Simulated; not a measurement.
The cell is COD entry 1522091, as deposited and not checked against the literature; nothing was relaxed.

Input and log of a run on GdZn: DFT, PBE, all-electron PAW with datasets made for the crystal, scalar-relativistic.

Command: `dft run input.yaml --threads 1 --pin off --max-ram 3072MiB --backend cpu --events-out ev --progress --plain --runs-dir out` The run took 48 s on 1 thread of Arm Neoverse V1 (shared host), peak memory 0.78 GiB.

```yaml
crystal:
  lattice:
    - [3.618, 0.0, 0.0]
    - [0.0, 3.618, 0.0]
    - [0.0, 0.0, 3.618]
  atoms:
    - { symbol: Gd, position: [0.0, 0.0, 0.0], spin: 7.0 }
    - { symbol: Zn, position: [0.5, 0.5, 0.5] }
magnetization:
  spin_polarized: true
kpoints:
  mp_grid: { grid: [10, 10, 10] }
  band_path:
    path:
      - [0.0, 0.0, 0.0]
      - [0.0, 0.5, 0.0]
      - [0.5, 0.5, 0.0]
      - [0.0, 0.0, 0.0]
      - [0.5, 0.5, 0.5]
      - [0.0, 0.5, 0.0]
      - [0.5, 0.5, 0.5]
      - [0.5, 0.5, 0.0]
    npoints: 8
scf:
  occupations: { method: fermi_dirac, width: 0.05 }
hamiltonian:
  xc: pbe
  pseudopotentials: { kind: all_electron, datasets: crystal }
output:
  forces: true
  stress: true
  eigenvalues: true
  efg: { contact_densities: true }
```

What the program printed:

```
hamiltonian.pseudopotentials.datasets: crystal makes datasets for this crystal and solves the spheres of its atoms anew in each pass: cutoff 280.0 eV, the density's 1120.0 eV; for an error of 0.50 meV an atom under PBE, 1.0 meV for the cell; an energy difference from a run of another recipe may be off by several times the error for the cell, under r2SCAN by more, where some 0.1 meV an atom stays at smaller errors; Zn in spheres of 1.376 Å, 12 of its electrons in bands; Gd in spheres of 1.376 Å, 18 of its electrons in bands
band count auto-derived: 24 (N_el = 30.0; filled up to band 15; 23 by the electrons, moments and atoms)
Gd: output.efg is read without spin–orbit coupling, which moves field gradients at and beside such atoms by some per cent and up to a factor of two; PAW files take it under magnetization.noncollinear and magnetization.spin_orbit
Engine: dft
Pseudopotentials: kind: all_electron
Pseudopotential: Gd, paw, valence charge 18, recommended cutoff 280 eV (normal), Koelling and Harmon's equation, gaussian nucleus
Pseudopotential: Zn, paw, valence charge 12, recommended cutoff 280 eV (normal), Koelling and Harmon's equation, gaussian nucleus
Functional definition: PBE
  parameter kappa = 0.804
  parameter beta = 0.06672455060314922
  exchange = pbe_x(kappa = kappa, mu = beta*pi^2/3)
  correlation = pbe_c(beta = beta)
a search for the magnetic state begins, with frozen cores and fixed partial waves. It gives no result and prints no iterations
the search for the magnetic state of this step took 10 SCF iterations with frozen cores. It stayed in its first state, in which the spheres begin
Crystal: 2 atoms, lattice volume = 47.359 Å³
Basis set: ecut = 280 eV, 485 PW (Γ), exchange–correlation on 40×40×40 points (8 copies of the dense FFT grid, shifted against one another)
Bands: 24, of which v1, the nominal top of the filled ones, is band 15 counted from 1 (14 counted from 0)
Symmetry: 48 space group operations
Space group: Pm-3m (ITA 221), of the structure as read, at distance tolerance 3.6e-5 Å
Magnetic group: BNS 221.92 (UNI 1594), of the structure as read, at distance tolerance 3.6e-5 Å
k-points: 56 of 1000
Non-local potential: Gd, projectors of the file, l = 0: 2, l = 1: 2, l = 2: 1, l = 3: 2
Non-local potential: Zn, projectors of the file, l = 0: 1, l = 1: 1, l = 2: 2
PAW form: soft (Blöchl's): semilocal exchange-correlation on the pseudo side does not see the compensation charge
PAW one-centre angular grid: Gd, 590 points (default); XC on its mesh's 1837 points in the sphere
PAW one-centre angular grid: Zn, 590 points (default); XC on its mesh's 1925 points in the sphere
Initial density: read from a saved state, or passed on in memory by an earlier SCF of this step, an earlier step, the calling program or the single point that the run made first
Starting moments: Σ|m| = 7 μB on 1 of 2 sites; this step starts from the density that it was given
Initial wavefunctions: pseudopotential atomic-orbital guess
Functional: x = pbe(κ = 0.804, μ = 0.2195149727645171), c = pbe(β = 0.06672455060314922)
iter 1 solved again at ethr=2.77e-5 eV; its pass at ethr=1.00e-1 eV (dr2=8.32e-3 eV) is discarded
SCF iter   1: F=—  HF=-355567.027123 eV  |F-HF|=—  |Δ(HF+E_count)|=         —  Δρ=4.18e-3 (↑4.18e-3 ↓3.98e-3)  dr2=9.29e-3  dr2_m=2.37e-3  M=7.491 μB ∫|m|=7.492 μB  β_m=0.30  ethr=2.77e-5  ⟨swp⟩=4.6  Hψ=17274  notcnv=1
preconditioner: auto → Kerker (q_TF=auto, 2.528 Å⁻¹)  [metal: Δε(μ)=0.006 eV  Ē_g=11.122 eV  σ=0.050 eV  W_gap=0.03  n_scr=18 (ndim 8)  ℏωp=28.6 eV  f_vac=0.000  D(μ)=2.12/eV (n_scr^D=18)]
spin=Collinear: Kerker preconditioning applied to the charge; magnetization (m = ρ↑ − ρ↓) channel mixes plain (no charge-response kernel on spin).
SCF iter   2: F=—  HF=-355567.026232 eV  |F-HF|=—  |Δ(HF+E_count)|=   8.90e-4  Δρ=3.53e-3 (↑3.53e-3 ↓2.76e-3)  dr2=7.79e-3  dr2_m=2.19e-4  M=7.524 μB ∫|m|=7.525 μB  β_m=0.46  ethr=2.77e-5  ⟨swp⟩=2.9  Hψ=5138  notcnv=0
SCF iter   3: F=—  HF=-355567.028265 eV  |F-HF|=—  |Δ(HF+E_count)|=   2.03e-3  Δρ=1.92e-3 (↑1.92e-3 ↓1.55e-3)  dr2=2.60e-3  dr2_m=1.26e-4  M=7.516 μB ∫|m|=7.516 μB  β_m=0.62  ethr=2.60e-5  ⟨swp⟩=2.0  Hψ=4587  notcnv=0  defer=2
SCF iter   4: F=—  HF=-355567.030506 eV  |F-HF|=—  |Δ(HF+E_count)|=   2.24e-3  Δρ=7.70e-4 (↑3.13e-4 ↓7.70e-4)  dr2=6.96e-4  dr2_m=2.73e-5  M=7.527 μB ∫|m|=7.528 μB  β_m=0.62  ethr=8.65e-6  ⟨swp⟩=3.0  Hψ=5162  notcnv=0  defer=1
SCF iter   5: F=—  HF=-355567.030379 eV  |F-HF|=—  |Δ(HF+E_count)|=   1.27e-4  Δρ=3.81e-4 (↑2.77e-4 ↓3.81e-4)  dr2=2.03e-4  dr2_m=7.99e-6  M=7.518 μB ∫|m|=7.518 μB  β_m=0.52  ethr=2.32e-6  ⟨swp⟩=3.0  Hψ=6925  notcnv=0  defer=1
SCF iter   6: F=—  HF=-355567.030267 eV  |F-HF|=—  |Δ(HF+E_count)|=   1.12e-4  Δρ=1.34e-4 (↑1.17e-4 ↓1.34e-4)  dr2=2.95e-5  dr2_m=1.41e-6  M=7.519 μB ∫|m|=7.520 μB  β_m=0.76  ethr=6.78e-7  ⟨swp⟩=3.0  Hψ=4987  notcnv=0  defer=1
SCF iter   7: F=—  HF=-355567.030304 eV  |F-HF|=—  |Δ(HF+E_count)|=   3.67e-5  Δρ=1.62e-4 (↑4.52e-5 ↓1.62e-4)  dr2=2.26e-5  dr2_m=2.26e-6  M=7.516 μB ∫|m|=7.517 μB  β_m=0.73  ethr=9.82e-8  ⟨swp⟩=3.1  Hψ=5578  notcnv=0  defer=1
iter 8 solved again at ethr=1.73e-9 eV; its pass at ethr=7.54e-8 eV (dr2=5.18e-7 eV) is discarded
SCF iter   8: F=—  HF=-355567.030298 eV  |F-HF|=—  |Δ(HF+E_count)|=   5.52e-6  Δρ=1.63e-5 (↑1.32e-5 ↓1.63e-5)  dr2=4.72e-7  dr2_m=2.52e-8  M=7.518 μB ∫|m|=7.518 μB  β_m=0.86  ethr=1.73e-9  ⟨swp⟩=3.3  Hψ=9424  notcnv=0  defer=1
eigensolver tolerance schedule: the retry pair's looser diagonalisation over-reported the residual by 0.10 of it (diagonalisation noise at 0.10 of the residual, at the tolerance the schedule requests for it); recorded, not acted on — ethr = c·dr2/N_el stays at c = 1.0e-1
SCF iter   9: F=—  HF=-355567.030299 eV  |F-HF|=—  |Δ(HF+E_count)|=   5.72e-7  Δρ=1.48e-5 (↑6.84e-6 ↓1.48e-5)  dr2=2.13e-7  dr2_m=1.34e-8  M=7.518 μB ∫|m|=7.518 μB  β_m=0.93  ethr=1.57e-9  ⟨swp⟩=3.4  Hψ=5677  notcnv=0  defer=1
SCF iter  10: F=—  HF=-355567.030299 eV  |F-HF|=—  |Δ(HF+E_count)|=   6.55e-8  Δρ=4.88e-6 (↑2.05e-6 ↓4.88e-6)  dr2=1.44e-8  dr2_m=2.27e-9  M=7.518 μB ∫|m|=7.518 μB  β_m=0.97  ethr=7.11e-10  ⟨swp⟩=3.0  Hψ=5380  notcnv=0  defer=1
SCF iter  11: F=—  HF=-355567.030304 eV  |F-HF|=—  |Δ(HF+E_count)|=   5.13e-6  Δρ=2.52e-6 (↑2.33e-6 ↓2.52e-6)  dr2=1.25e-9  dr2_m=7.74e-10  M=7.518 μB ∫|m|=7.518 μB  β_m=0.97  ethr=4.79e-11  ⟨swp⟩=3.8  Hψ=5833  notcnv=0  defer=1
SCF iter  12: F=—  HF=-355567.030304 eV  |F-HF|=—  |Δ(HF+E_count)|=   1.24e-7  Δρ=1.57e-5 (↑4.78e-6 ↓1.57e-5)  dr2=2.31e-7  dr2_m=1.75e-8  M=7.517 μB ∫|m|=7.518 μB  β_m=0.96  ethr=4.18e-12  ⟨swp⟩=4.5  Hψ=7785  notcnv=0
SCF iter  13: F=-355567.030304 eV  HF=-355567.030304 eV  |F-HF|=9.90e-10  |Δ(HF+E_count)|=   1.10e-7  Δρ=9.22e-7 (↑4.79e-7 ↓9.22e-7)  dr2=9.18e-10  dr2_m=7.34e-11  M=7.518 μB ∫|m|=7.518 μB  ethr=4.18e-12  ⟨swp⟩=4.3  Hψ=7645  notcnv=0
SCF 1 converged in 13 iterations: F = -355567.030304 eV  dr2 = 9.18e-10
  greatest PAW one-centre occupation: 0.995 electrons in one spin orbital (limit 2), on the Gd atom at site 0 (counted from 0), in its partial waves of l = 0
NSCF: frozen V_eff on 57 k-points
SCF converged after 13 iterations
Magnetization: 7.5176 μB (18.7588 up, 11.2412 down)
Absolute magnetization: 7.5179 μB (∫|ρ↑−ρ↓|)
Spin contamination: 0.0118 ħ² per cell (⟨S²⟩ above its minimum at these occupations)
Per-site moments (μB) at R_I (Å): [(7.150433463228747, 1.2924779632429908), (0.03793757472467717, 1.2924779632429908)]
Free energy (F): -355567.030304 eV
Harris-Foulkes:  -355567.030304 eV  (|F-HF|=9.90e-10)
Internal energy: -355567.014009 eV  (E = F + TS)
E sigma→0 (E₀):  -355567.022156 eV
Entropy (-TS):   -0.016295 eV (-8.147 meV/atom)
Past the cutoff: the bands carry plane waves up to 1.75 times it, of which those up to 1.5 times it add -0.000441 eV an atom, each by itself; the spheres take 0.000303 eV an atom off the energy for waves past 1.75 times it
By the cutoff:   a pressure is off by up to 0.006 GPa (1.2 times the spheres' own share and the shells' term, over an atom's volume, and 0.004 GPa: a bound that held against runs at twice the plane waves)
Past the cutoffs: a stress includes 0.0022 GPa for waves and charges beyond them, in addition to the slope of what the spheres take
In the spheres:  the bands' charges fall short by 1.8e-6 e at most (sound up to 1e-3)
Fermi energy:    14.224726 eV
--- Per-component energies (eV) ---
  The terms above E_closure are by the made datasets' own strengths, without shells solved beside the bands.
--- Forces (eV/Å), atoms counted from 1 ---
  atom   1  Gd    -0.00000000    -0.00000000     0.00000000
  atom   2  Zn     0.00000000    -0.00000000    -0.00000000
  max |Σ_I F_I| component: 3.81e-30 eV/Å
--- Stress (GPa, compression-positive) ---
       -0.505336       0.000000       0.000000
       -0.000000      -0.505336      -0.000000
        0.000000      -0.000000      -0.505336
  P = ⅓ Tr σ = -0.5053 GPa (-5.053 kbar)
--- PAW observables at the nuclei: V_zz in 10²¹ V/m², potentials from the cell's mean, atoms counted from 1 ---
  atom   1  Gd V_zz =    +0.000000   η = 0.0000   by run symmetry: forbidden
            electrostatic potential = -11776.585684 V   contact ρ = 3981448.043668 e/Å³   contact ρ_s (e/Å³): all electrons +7.646847, valence +49.192889
  atom   2  Zn V_zz =    -0.000000   η = 0.0000   by run symmetry: forbidden
            electrostatic potential = -3947.360931 V   contact ρ = 166701.688424 e/Å³   contact ρ_s (e/Å³): all electrons -2.920923, valence -2.893104
--- Band table (eV; the first three rows and the last of 112) ---
  k-point 0 ↑: bands = ["-30.9061", "-8.1778", "-8.1778", "-8.1778", "7.1790", "7.1832", "7.1832", "7.3800", "7.3800", "7.3800", "9.6447", "9.6447", "9.6447", "9.6494", "9.6494", "9.6494", "9.6876", "13.7359", "13.7359", "18.4511", "18.4511"]
  k-point 1 ↑: bands = ["-30.9042", "-8.2169", "-8.1746", "-8.1746", "7.1885", "7.2013", "7.3327", "7.3768", "7.3768", "7.3806", "9.6362", "9.6481", "9.6481", "9.6485", "9.6531", "9.6531", "9.6883", "13.7470", "13.7719", "17.6247", "17.6247"]
  k-point 2 ↑: bands = ["-30.8990", "-8.3175", "-8.1662", "-8.1662", "7.2021", "7.2477", "7.3687", "7.3687", "7.3823", "7.7764", "9.6166", "9.6463", "9.6541", "9.6541", "9.6660", "9.6660", "9.6901", "13.5518", "13.8706", "16.7189", "16.7189"]
  k-point 55 ↓: bands = ["-27.6750", "-6.1360", "-6.1360", "-6.1360", "7.3278", "7.3278", "7.3278", "7.5225", "7.5225", "12.6154", "12.6154", "12.6154", "13.0853", "14.8578", "14.8578", "14.8578", "14.9291", "14.9291", "14.9291", "15.5467", "20.6867"]
```

Semilocal functionals without a Hubbard term describe localised f shells poorly; where the shell is localised, the real material differs.

The magnetic state is the one reached from the start moments; no search over orders was made, so it needn't be the ground state.
